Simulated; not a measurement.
**ZrS on a mismatched substrate**

Theory: DFT r2SCAN, scalar-relativistic, plane waves, PAW. Settings: 500 eV cutoff, 14×14×10 k-mesh, Gaussian smearing of 0.10 eV, no spin polarisation.

The relaxed crystal:

```
CELL_PARAMETERS angstrom
2.61246 2.61246 0.00000
-2.61246 2.61246 0.00000
0.00000 0.00000 5.22493
ATOMIC_POSITIONS crystal
Zr 0.00000 0.00000 0.00000
Zr 0.50000 0.50000 0.50000
S 0.50000 0.50000 0.00000
S 0.00000 0.00000 0.50000
```

The a-b plane is strained alike in both directions, as on a substrate, while c and the atoms relax within the symmetry that the strain leaves. Stress is positive in compression; energies are free energies at the smearing used, per atom. In a metal the modulus and the response of c depend on the k mesh and the smearing, and in simple metals such as Al they can be off by tens of per cent.

```
strain (%) c (Å)  σ in plane (GPa)  ΔE (meV/atom)
      -2.0  5.2586              8.04          17.30
      -1.0  5.2384              3.83           4.34
      +0.0  5.2249              0.11           0.00
      +1.0  5.2039             -3.21           3.39
      +2.0  5.1935             -6.30          14.15
```

Get the biaxial modulus twice, from the stresses and from the energies of the innermost pair.

From stress: M = −Δσ/Δε = (3.83 − (-3.21)) / 0.020 = 352 GPa. Two in-plane directions each store σε/2, so the energy density is Mε²: M = (mean ΔE)/(V ε²) = 3.86 meV / (17.830 Å³ × 0.010²) × 0.16022 GPa Å³/meV = 347 GPa. The two agree.

How well does Mε², with M from the stresses, predict the outermost points?

15.7 meV predicted against 17.3 computed at -2.0 %; 15.7 meV predicted against 14.1 computed at +2.0 %. Compression costs more than stretching, the usual sign of bonds that stiffen as they shorten.

How does c respond, and up to what thickness can a film with 1 % or 2 % misfit stay coherent on a thick substrate?

c answers with ε_c = −0.33 ε. In an isotropic solid that ratio is 2ν/(1 − ν), so ν = r/(2 + r) = 0.14. A film of thickness h stores Mε²h per area, 35.2 mJ/m² per nm at 1 %. The Matthews–Blakeslee balance for pure edge misfit dislocations, h = b/(8πf(1 + ν)) × (ln(h/b) + 1), with b taken as the in-plane vector a = 3.69 Å, solved by iteration, gives 4.5 nm at f = 1 % and 1.6 nm at 2 %. This is an isotropic estimate in which the moduli cancel; the real Burgers vector, glide system, anisotropy and slow kinetics can shift it by a factor of a few, mostly upward.

Rocksalt ZrS is stiff against in-plane strain, yet its c axis responds only weakly, so the cell volume grows under tension and shrinks under compression. This fits a structure in which straight Zr–S–Zr chains run along the cube axes. In-plane strain acts directly on the bonds lying in the plane, whereas the perpendicular bonds feel it only through weaker lateral coupling. Covalent mixing of Zr d with S p states, on top of the ionic attraction, probably contributes to this stiffness, much as in the rocksalt transition-metal carbides and nitrides. c shortens steadily from compression to tension but in uneven steps, so the Poisson-like ratio is less secure than the modulus, which stress and energy support independently.

The coherent thickness falls faster than the inverse of the misfit because the logarithmic dislocation term shrinks as well. At 1.6 nm the film is only a few unit cells thick, and surface and interface energies, absent from this bulk calculation, could matter as much as the elastic balance.

Wall time of the runs with 4 atoms in the input, where recorded: r2SCAN single point, 26 s on one thread of Intel Xeon 6975P-C (Granite Rapids); r2SCAN cell relaxation (4 runs), 5.2 to 6.6 min each on one thread of Intel Xeon at 2.5 GHz (Skylake/Cascade Lake). Launch command: `dft run input.yaml --threads 1 --pin off --max-ram 2560MiB --backend cpu --events-out ev --progress --plain --runs-dir out`. This isn't a like-for-like benchmark. The hosts were shared, so the times are rough. The program was a development build.
